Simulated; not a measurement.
One input on several machines: PBE relaxation, a 3×3×3 supercell of YNi2P2 (I4/mmm), atoms displaced at random by about 0.04 Å along each cell vector

Program: an electronic-structure code. No other job shared the machine, and each run was timed once from launch to exit. Hardware: an Arm Neoverse N1 node (56 of its 64 cores, memory capped at 64 GiB); a node with four NVIDIA GB300 Max-Q cards and 144 Grace (Neoverse V2) cores; a node with four NVIDIA GB200 cards and 144 Grace (Neoverse V2) cores; a node with eight NVIDIA H100 80GB cards and 96 AMD EPYC 7R13 cores; an Intel Xeon 6975P-C node (Granite Rapids, 96 cores, 192 hardware threads, 360 GiB). Times and memory are rounded to two significant figures, and ratios are formed from the unrounded values. A row is a single run, so small differences between rows aren't established. System services beside the runs took up to 5 cores (rounded up). Runs with a thread on every core shared the cores with them. Precision is the program's default, which can work at lower precision in parts of a run. Card memory is the largest of readings taken every 0.4 s, so short peaks can be missed, and it isn't given for runs under about 3 s. It shows what a run took, which needn't be the least that it can run in: the program holds more work at once where threads and free memory allow.

Commands are shown without the flags for output files and display.

```
atoms                                                              : 135
valence electrons                                                  : 1539
cell volume                                                        : 1876 Å³
cutoff (chosen by the program)                                     : 420 eV
k mesh                                                             : 2×2×3
k points solved                                                    : 8
symmetry operations used (translations within a supercell counted) : 1
plane waves at Γ                                                   : 36703
dense FFT grid                                                     : 120×120×120
bands at the start                                                 : 924
spin                                                               : none
first density                                                      : atoms corrected by the program's trained network
```

Input:

```yaml
crystal:
  lattice:
    - [-5.788149, 5.788149, 13.996776]
    - [5.788149, -5.788149, 13.996776]
    - [5.788149, 5.788149, -13.996776]
  atoms:
    - { symbol: "Y", position: [-0.001588, -0.000149, 0.003352] }
    - { symbol: Ni, position: [0.082312, 0.245046, 0.163538] }
    - { symbol: Ni, position: [0.253678, 0.085708, 0.166982] }
    # ... 131 more atoms, left out here ...
    - { symbol: P, position: [0.879742, 0.873120, 0.664559] }
kpoints:
  mp_grid: { grid: [2, 2, 3] }
hamiltonian:
  xc: pbe
scf:
  occupations: { method: methfessel_paxton, width: 0.2 }
relax:
  f_tol: 0.03
  max_steps: 60
  escape_saddle: false
```

| machine share | command | wall time | SCF clock | outside it | CPU time | SCF iterations | steps logged | threads | the cards share | host memory (GiB) | fullest card (GiB) | remarks |
| --- | --- | --- | --- | --- | --- | --- | --- | --- | --- | --- | --- | --- |
| 1 × GB200 | dft run input.yaml --backend cuda --devices 1 | 16 s | 15 s | 1.2 s | 2.2 min | 29 | 4 | 72 |  | 3.5 | 64 |  |
| 1 × GB300 | dft run input.yaml --backend cuda --devices 1 | 30 s | 29 s | 1.4 s | 3.8 min | 29 | 4 | 72 |  | 3.7 | 64 |  |
| 1 × H100 | dft run input.yaml --backend cuda --devices 1 | 25 s | 23 s | 2.1 s | 2.7 min | 29 | 4 | 48 |  | 2.8 | 60 | card 60 of 80 GiB; slots 8→7 |
| 4 × H100 | dft run input.yaml --backend cuda --devices 4 | 14 s | 9.5 s | 4.2 s | 100 s | 29 | 4 | 4×24 | k points | 6.5 | 17 |  |
| 56 threads, Neoverse N1 | taskset -c 8-63 dft run input.yaml --backend cpu --max-ram 64GiB | 9.6 min | 9.6 min | 2.2 s | 7.6 h | 29 | 4 | 56 |  | 33 |  | slots 7→5 |
| 8 × H100 | dft run input.yaml --backend cuda --devices 8 | 16 s | 8.2 s | 7.3 s | 97 s | 29 | 4 | 8×8 | k points | 7.6 | 9.3 |  |
| 96 threads, Xeon 6975P-C | dft run input.yaml --threads 96 --backend cpu | 100 s | 100 s | 0.96 s | 2.2 h | 29 | 4 | 96 |  | 40 |  | workers unbound |

The SCF clock is the program's own. It runs from the start of the first SCF loop to the final result and holds forces, stress, later SCFs and response steps. Outside it lie start-up, exit and the set-up ahead of the first loop, which depends on the cell and the method.

SCF iterations are those that the program logged, summed over all steps and exchange cycles of a run; an SCF made in search of a lower state can go uncounted. Steps are those that the program logged. In a relaxation the first is the start geometry and rejected trial steps count. The number of steps, and so the time, hangs on how far the start lies from the minimum, so it is no typical price of a relaxation.

«slots a→b»: to fit the memory the program cut the eigensolver solves (one k point and spin each) that it holds at once from a to b, which trades time for memory. «card a of b GiB» or «host a of b GiB»: the run took three quarters or more of a card's memory (or the program reckoned to fill 85 % of what was free), or 60 % or more of the host memory that it had. The program fits its work to the free memory, so such a run may be limited by memory even where its log doesn't say so. «workers unbound»: the program didn't bind its workers to cores in this run. Rows whose remarks tell of memory aren't like for like with rows without. Of long logs only the start and the end were kept, so a limit that memory set in between can be missed. Threads written as a×b are a pools of b host workers, as the log lists them; the log's own count of threads can differ.

The machines don't compute alike at the default precision: the logs show emulated matrix products on GB200 and GB300, and some doubles held as pairs of floats on GB300.

The runs on cards also kept host threads busy (see the CPU time), so differences between cards can come from their hosts too.

Among these rows the slowest by wall time (56 threads, Neoverse N1, see its remark on memory) takes 42 times as long as the fastest (4 × H100). Up to 47 % of a wall time lies outside the SCF clock (8 × H100), so the wall times show the speed at the clocked work only in part. On the SCF clock alone the slowest (56 threads, Neoverse N1, see its remark on memory) takes 70 times as long as the fastest (8 × H100).

The gap on the SCF clock between 1 × GB300 and 1 × GB200 (29 s against 15 s) lies mostly in the eigensolver (18 s against 9.1 s). Its cause wasn't traced.

Task: How long does the same input take on 2 × H100 (dft run input.yaml --backend cuda --devices 2)?

Result: 17 s, in 29 SCF iterations, about 9 % more than the time on 8 × H100; peak host memory 5.1 GiB, 32 GiB on the fullest card. Of the wall time 14 s is on the SCF clock and 3.1 s outside. On the SCF clock alone it is 1.7 times that on 8 × H100 (14 s against 8.2 s). The cards share k points, with 2 pools of 48 host workers by the log's list (its own count of threads can differ).
